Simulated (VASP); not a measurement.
# GaSe (R3m) in VASP: single point with PBE+D3(BJ)

Aim: the single point of GaSe with PBE+D3(BJ).

All numbers are computed with VASP 6.6.1; they aren't measurements. Logs are shortened: lines on timing, memory, paths and dates and some standing lists are left out, and cuts for length are marked.

**1. The cell of the first run**

The structure is trigonal, space group R3m (No. 160). Conventional cell: a = 3.774 Å, b = 3.774 Å, c = 26.114 Å, α = 90.00°, β = 90.00°, γ = 120.00°. Ga (site symmetry 3m) is surrounded by 1 Ga at 2.44 Å and 3 Se at 2.47 Å. Ga (site symmetry 3m) is surrounded by 1 Ga at 2.44 Å and 3 Se at 2.47 Å. Around Se (site symmetry 3m) lie 3 Ga at 2.47 Å. Se (site symmetry 3m) has 3 Ga at 2.47 Å as nearest neighbours.

Measurements of this composition are mostly on another form, of space group No. 187.

**2. Single point, PBE+D3(BJ) (the relaxed cell repeated 4 times, on the trajectory's mesh)**

Contents of INCAR:

```
ALGO = Fast ; EDIFF = 1E-7
ENCUT = 520 ; GGA = PE
ISIF = 2 ; ISMEAR = 0
ISYM = 0 ; IVDW = 12
LASPH = True ; LCHARG = False
LREAL = Auto ; LWAVE = False
NBANDS = 90 ; NELM = 100
PREC = Accurate ; SIGMA = 0.1
```

Contents of KPOINTS:

```
Automatic mesh
0
Gamma
  3 3 2
  0 0 0.5
```

Contents of POSCAR:

```
GaSe
1.0
   -7.5483610608      0.0000000000      0.0000000000
   -3.7741805304      6.5370724356      0.0000000000
   -3.7741805304      2.1790241452     -8.7046986292
Ga Se
8 8
Direct
    0.4531865600      0.9531865600      0.1404403200
    0.4531865600      0.4531865600      0.1404403200
    0.9531865600      0.9531865600      0.1404403200
    0.9531865600      0.4531865600      0.1404403200
    0.5464604800      0.0464604800      0.8606185600
    0.5464604800      0.5464604800      0.8606185600
    0.0464604800      0.0464604800      0.8606185600
    0.0464604800      0.5464604800      0.8606185600
    0.7423276300      0.2423276300      0.2730171100
    0.7423276300      0.7423276300      0.2730171100
    0.2423276300      0.2423276300      0.2730171100
    0.2423276300      0.7423276300      0.2730171100
    0.9240253300      0.4240253300      0.7279240100
    0.9240253300      0.9240253300      0.7279240100
    0.4240253300      0.4240253300      0.7279240100
    0.4240253300      0.9240253300      0.7279240100
```

Potentials or basis: VASP PAW PBE potentials, release 64 (Ga_d, Se).

Command:

```sh
cat potpaw_PBE.64/Ga_d/POTCAR potpaw_PBE.64/Se/POTCAR > POTCAR
mpirun -np 1 vasp_std > vasp.out
```

OUTCAR:

```text
EDIFF = 1E-7
   ENCUT = 520
   GGA = PE
   ISIF = 2
   ISMEAR = 0
   ISYM = 0
   IVDW = 12
   LASPH = True
   LREAL = Auto
   NELM = 100
   PREC = Accurate
 IVDW          = 12

 ion  position               nearest neighbor table
   1  0.453  0.953  0.140-   5 2.44  10 2.47  12 2.47  11 2.47
   2  0.453  0.453  0.140-   6 2.44   9 2.47  11 2.47  12 2.47
   3  0.953  0.953  0.140-   7 2.44  12 2.47  10 2.47   9 2.47
   4  0.953  0.453  0.140-   8 2.44  11 2.47   9 2.47  10 2.47
   5  0.546  0.046  0.861-   1 2.44  14 2.47  16 2.47  15 2.47
   6  0.546  0.546  0.861-   2 2.44  13 2.47  15 2.47  16 2.47
   7  0.046  0.046  0.861-   3 2.44  14 2.47  16 2.47  13 2.47
   8  0.046  0.546  0.861-   4 2.44  13 2.47  15 2.47  14 2.47
   9  0.742  0.242  0.273-   2 2.47   4 2.47   3 2.47
  10  0.742  0.742  0.273-   1 2.47   3 2.47   4 2.47
  11  0.242  0.242  0.273-   4 2.47   2 2.47   1 2.47
  12  0.242  0.742  0.273-   3 2.47   1 2.47   2 2.47
  13  0.924  0.424  0.728-   6 2.47   8 2.47   7 2.47
  14  0.924  0.924  0.728-   5 2.47   7 2.47   8 2.47
  15  0.424  0.424  0.728-   6 2.47   8 2.47   5 2.47
  16  0.424  0.924  0.728-   5 2.47   7 2.47   6 2.47

IMPORTANT INFORMATION: All symmetrisations will be switched off!
NOSYMM: (Re-)initialisation of all symmetry stuff for point group C_1.

----------------------------------------------------------------------------------------

                                     Primitive cell

  volume of cell :     429.5262

  direct lattice vectors                    reciprocal lattice vectors
    -7.548361061  0.000000000  0.000000000    -0.132479089 -0.076486838  0.038293495
    -3.774180530  6.537072436  0.000000000     0.000000000  0.152973676  0.038293495
    -3.774180530  2.179024145 -8.704698629     0.000000000  0.000000000 -0.114880485

  length of vectors
     7.548361061  7.548361061  9.734698923     0.157693809  0.157693809  0.114880485

  position of ions in fractional coordinates (direct lattice)
     0.453186560  0.953186560  0.140440320
     0.453186560  0.453186560  0.140440320
     0.953186560  0.953186560  0.140440320
     0.953186560  0.453186560  0.140440320
     0.546460480  0.046460480  0.860618560
     0.546460480  0.546460480  0.860618560
[... 8 lines left out ...]
     0.424025330  0.424025330  0.727924010
     0.424025330  0.924025330  0.727924010

  ion indices of the primitive-cell ions
   primitive index   ion index
                 1           1
                 2           2
                 3           3
                 4           4
                 5           5
                 6           6
[... 8 lines left out ...]
                15          15
                16          16

----------------------------------------------------------------------------------------

 KPOINTS: Automatic mesh

Automatic generation of k-mesh.
 Grid dimensions read from file:
 generate k-points for:    3    3    2

 Generating k-lattice:

  Cartesian coordinates                     Fractional coordinates (reciprocal lattice)
    -0.044159696 -0.025495613  0.012764498     0.333333333  0.000000000 -0.000000000
     0.000000000  0.050991225  0.012764498     0.000000000  0.333333333 -0.000000000
     0.000000000  0.000000000 -0.057440242     0.000000000  0.000000000  0.500000000

  Length of vectors
     0.052564603  0.052564603  0.057440242

  Shift w.r.t. Gamma in fractional coordinates (k-lattice)
     0.000000000  0.000000000  0.500000000

 -----------------------------------------------------------------------------
|                                                                             |
|           W    W    AA    RRRRR   N    N  II  N    N   GGGG   !!!           |
|           W    W   A  A   R    R  NN   N  II  NN   N  G    G  !!!           |
|           W    W  A    A  R    R  N N  N  II  N N  N  G       !!!           |
|           W WW W  AAAAAA  RRRRR   N  N N  II  N  N N  G  GGG   !            |
|           WW  WW  A    A  R   R   N   NN  II  N   NN  G    G                |
|           W    W  A    A  R    R  N    N  II  N    N   GGGG   !!!           |
|                                                                             |
|     Your reciprocal lattice and k-lattice belong to different lattice       |
|     classes:                                                                |
|                                                                             |
|        The reciprocal lattice is rhombohedral (trigonal),                   |
|        whereas your k-lattice is base-centered monoclinic.                  |
|                                                                             |
|     Results are often still useful ...                                      |
|                                                                             |
 -----------------------------------------------------------------------------

 WARNING: IBZKPT: internal override: KBLOWUP is changed to .FALSE.
      ... skipping the blow-up phase ...

 Subroutine IBZKPT returns following result:
 ===========================================

 Found      9 irreducible k-points:

 Following reciprocal coordinates:
            Coordinates               Weight
  0.000000  0.000000  0.250000      2.000000
  0.333333  0.000000  0.250000      2.000000
 -0.333333 -0.000000  0.250000      2.000000
  0.000000  0.333333  0.250000      2.000000
  0.333333  0.333333  0.250000      2.000000
 -0.333333  0.333333  0.250000      2.000000
  0.000000 -0.333333  0.250000      2.000000
  0.333333 -0.333333  0.250000      2.000000
 -0.333333 -0.333333  0.250000      2.000000
   k-points           NKPTS =      9   k-points in BZ     NKDIM =      9   number of bands    NBANDS=     90
   number of dos      NEDOS =    301   number of ions     NIONS =     16
   total plane-waves  NPLWV = 225792
   dimension x,y,z NGX =    56 NGY =   56 NGZ =   72
   dimension x,y,z NGXF=   112 NGYF=  112 NGZF=  144
   ions per type =               8   8
   NGX,Y,Z   is equivalent  to a cutoff of  12.33, 12.33, 12.30 a.u.
   NGXF,Y,Z  is equivalent  to a cutoff of  24.67, 24.67, 24.59 a.u.
 SYSTEM =  unknown system
   PREC   = accura    normal or accurate (medium, high low for compatibility)
   ISTART =      0    job   : 0-new  1-cont  2-samecut
   ICHARG =      2    charge: 1-file 2-atom 10-const
   ISPIN  =      1    spin polarized calculation?
   LNONCOLLINEAR =      F non collinear calculations
   LSORBIT =      F    spin-orbit coupling
   LASPH  =      T    aspherical Exc in radial PAW
   ENCUT  =  520.0 eV  38.22 Ry    6.18 a.u.  14.03 14.03 18.10*2*pi/ulx,y,z
   NELM   =    100;   NELMIN=  2; NELMDL= -5     # of ELM steps
   EDIFF  = 0.1E-06   stopping-criterion for ELM
   LREAL  =      T    real-space projection
   EDIFFG = 0.1E-05   stopping-criterion for IOM
   NSW    =      0    number of steps for IOM
   IBRION =     -1    ionic relax: 0-MD 1-quasi-New 2-CG
   NFREE  =      0    steps in history (QN), initial steepest desc. (CG)
   ISIF   =      2    stress and relaxation
   ISYM   =      0    0-nonsym 1-usesym 2-fastsym
   POTIM  = 0.5000    time-step for ionic-motion
   TEBEG  =    0.0;   TEEND  =   0.0 temperature during run
   PSTRESS=    0.0 pullay stress
   NELECT =     152.0000    total number of electrons
   NUPDOWN=      -1.0000    fix difference up-down
   EMIN   =  10.00;   EMAX   =-10.00  energy-range for DOS
   EFERMI =   0.00;   METHOD = LEGACY
   ISMEAR =     0;   SIGMA  =   0.10  broadening in eV -4-tet -1-fermi 0-gaus
   EFERMI_NEDOS =   21; number of points for ismear=-14 and -15
   IALGO  =     68    algorithm
   IMIX   =      4    mixing-type and parameters
     AMIX     =   0.40;   BMIX     =  1.00
     AMIX_MAG =   1.60;   BMIX_MAG =  1.00
  volume/ion in A,a.u.               =      26.85       181.16
  Fermi-wavevector in a.u.,A,eV,Ry     =   1.157958  2.188223 18.243598  1.340867
  Thomas-Fermi vector in A             =   2.294565
   LORBIT       =      0    0 simple, 1 ext, 2 COOP (PROOUT), +10 PAW based schemes
   GGA     = PE    functional components
   LHFCALC =     F    Hartree Fock is set to
   AEXX    =    0.0000 exact exchange contribution
   IVDW    =    12    specifies the selected vdW correction
   LEPSILON=     F    determine dielectric tensor
   LRPA    =     F    only Hartree local field effects (RPA)
 non-spin polarized calculation
 RMM-DIIS sequential band-by-band and
 Gauss-broadening in eV      SIGMA  =   0.10
  energy-cutoff  :      520.00
  volume of cell :      429.53
 maximum number of plane-waves:     11588
   NGX = 29   NGY = 29   NGZ = 37

 number of electron     152.0000019 magnetization

 Free energy of the ion-electron system (eV)
  ---------------------------------------------------
  ext. energy  EPLUGINS =         0.00000000
  ---------------------------------------------------
  free energy    TOTEN  =       -60.59314349 eV

  energy without entropy =      -60.59314349  energy(sigma->0) =      -60.59314349

 E-fermi :   2.6490     XC(G=0):  -8.6898

 val. band max:        2.1923506804   @ k =  -0.3333  -0.3333   0.2500
 cond. band min:       3.9656354846   @ k =   0.0000   0.0000   0.2500
 fundamental gap:      1.7732848041
 Fermi energy:         2.6490067503

 k-point     1 :       0.0000    0.0000    0.2500
  band No.  band energies     occupation
      1     -12.5886      2.00000
      2     -12.5886      2.00000
      3     -12.5886      2.00000
      4     -12.5079      2.00000
      5     -12.5078      2.00000
      6     -12.5078      2.00000
[... 80 lines left out ...]
     87       6.2662      0.00000
     88       6.5343      0.00000

 k-point     2 :       0.3333    0.0000    0.2500
  band No.  band energies     occupation
      1     -12.5814      2.00000
      2     -12.5814      2.00000
      3     -12.5588      2.00000
      4     -12.5103      2.00000
      5     -12.5038      2.00000
      6     -12.5038      2.00000
[... 626 lines left out ...]
     87       6.5218      0.00000
     88       6.6488      0.00000

 k-point     9 :      -0.3333   -0.3333    0.2500
  band No.  band energies     occupation
      1     -12.5818      2.00000
      2     -12.5818      2.00000
      3     -12.5599      2.00000
      4     -12.5098      2.00000
      5     -12.5034      2.00000
      6     -12.5034      2.00000
[... 80 lines left out ...]
     87       6.7346      0.00000
     88       6.7575      0.00000
 [bands above 88 left out]

------------------------ aborting loop because EDIFF is reached ----------------------------------------

 Edisp (eV)   -4.23043

 E8    (eV) :    -1.8590

  FORCE on cell =-STRESS in cart. coord.  units (eV):
  Direction    XX          YY          ZZ          XY          YZ          ZX
  --------------------------------------------------------------------------------------
  -------------------------------------------------------------------------------------
  Total       1.16795     1.14666     0.70556    -0.01848     0.00506    -0.00882
  in kB       4.35659     4.27715     2.63180    -0.06894     0.01888    -0.03290
  external pressure =        3.76 kB  Pullay stress =        0.00 kB

 VOLUME and BASIS-vectors are now :
 -----------------------------------------------------------------------------
  energy-cutoff  :      520.00
  volume of cell :      429.53
      direct lattice vectors                 reciprocal lattice vectors
    -7.548361061  0.000000000  0.000000000    -0.132479089 -0.076486838  0.038293495
    -3.774180530  6.537072436  0.000000000     0.000000000  0.152973676  0.038293495
    -3.774180530  2.179024145 -8.704698629     0.000000000  0.000000000 -0.114880485

 POSITION                                       TOTAL-FORCE (eV/Angst)
 -----------------------------------------------------------------------------------
     -7.54836      6.53707     -1.22249         0.001686     -0.000980      0.115011
     -5.66127      3.26854     -1.22249         0.001683     -0.000973      0.115019
    -11.32254      6.53707     -1.22249         0.001683     -0.000967      0.115015
     -9.43545      3.26854     -1.22249         0.001685     -0.000967      0.115008
     -7.54836      2.17902     -7.49143         0.003125     -0.001800     -0.107007
     -9.43545      5.44756     -7.49143         0.003127     -0.001808     -0.107003
[... 8 lines left out ...]
     -7.54836      4.35805     -6.33636        -0.005625      0.003223      0.281443
     -9.43545      7.62658     -6.33636        -0.005610      0.003255      0.281463
 -----------------------------------------------------------------------------------
    total drift:                               -0.031283      0.018094     -0.017491

  FREE ENERGIE OF THE ION-ELECTRON SYSTEM (eV)
  ---------------------------------------------------
  free  energy   TOTEN  =       -64.8235714629 eV

  energy  without entropy=      -64.8235714629  energy(sigma->0) =      -64.82357146
```

Run time: 10 min. Hardware: 1 thread of Intel Xeon Platinum 8488C (Sapphire Rapids), shared host; peak memory 0.6 GiB.

Results:

```
Free energy                : -64.8236 eV
Pressure                   : 0.4 GPa
Largest force              : 0.289 eV/Å
Band gap on the k mesh     : 1.77 eV
Dispersion energy per atom : -0.264 eV
```

Forces on the atoms (eV/Å):
```
Ga   0.002 -0.001  0.115
Ga   0.002 -0.001  0.115
Ga   0.002 -0.001  0.115
Ga   0.002 -0.001  0.115
Ga   0.003 -0.002 -0.107
Ga   0.003 -0.002 -0.107
Ga   0.003 -0.002 -0.107
Ga   0.003 -0.002 -0.107
Se   0.001  0.000 -0.289
Se   0.001  0.000 -0.289
Se   0.001  0.000 -0.289
Se   0.001  0.000 -0.289
Se  -0.006  0.003  0.281
Se  -0.006  0.003  0.281
Se  -0.006  0.003  0.281
Se  -0.006  0.003  0.281
```

Stress tensor (GPa, compression positive):
```
 0.44 -0.01  0.00
-0.01  0.43  0.00
 0.00  0.00  0.26
```

A k mesh can miss the band edges.
